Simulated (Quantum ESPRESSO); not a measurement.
**TiClO under changes of volume**

One of the cells (17.144 Å³/atom); the others are scaled copies at fixed shape and fractional positions:

```
Ti Cl O
1.0
     3.38000    0.00000    0.00000
     0.00000    3.79000    0.00000
     0.00000    0.00000    8.03000
Ti Cl O
2 2 2
Direct
  0.50000 0.00000 0.87800
  0.00000 0.50000 0.12200
  0.00000 0.00000 0.68000
  0.50000 0.50000 0.32000
  0.00000 0.00000 0.06500
  0.50000 0.50000 0.93500
```

```yaml
Program: Quantum ESPRESSO 7.5
Functional: PBE
Potentials_or_basis: GBRV 1.5 PBE
Cutoff: 612 eV
Density_cutoff: 4898 eV
k_mesh: 8 × 7 × 4
Occupations: fermi-dirac, width 0.05 eV
Spin: no spin polarisation
```

```csv
volume (Å³/atom),energy over the lowest point (meV/atom),pressure (GPa),largest force (eV/Å)
16.116,41.69,10.3,2.144
16.459,22.83,7.4,1.849
16.801,?,?,?
17.144,2.54,2.3,1.661
17.487,0.00,0.1,1.654
17.830,1.85,-1.8,1.647
18.173,7.69,-3.6,1.636
```

**Question.** What does the run at 16.801 Å³/atom give?

**Answer.** Energy over the lowest point 9.98 meV/atom; pressure 4.7 GPa; largest force 1.666 eV/Å.

Worked out: A Birch-Murnaghan fit of order 3 (a polynomial in V^(-2/3)) to the other rows has its minimum at 17.51 Å³/atom with B0 = V·E''(V) = 104 GPa and B' = 4.2 at fixed shape and positions, which overstates the stiffness. It gives 10.00 meV/atom at 16.801 Å³/atom, against the run's 9.98, and -dE/dV = 4.7 GPa, against 4.7.

Energies are extrapolated to zero smearing.

Caveats: the cell's inner coordinates are idealised or old, which leaves forces on the atoms; this functional lacks dispersion, which binds the layers, so the pressure and a relaxed spacing across them are unreliable (some runs).

Cost: 7 timed runs behind this (PBE single point; inputs of 6 atoms) needed 84 to 93 s of wall time each (median 85 s), on 2 MPI ranks of Arm Neoverse V1. Launch command: `OMP_NUM_THREADS=1 mpirun -n 2 pw.x -nk 2 -in pw.in > pw.out`. The hosts were shared with other jobs.
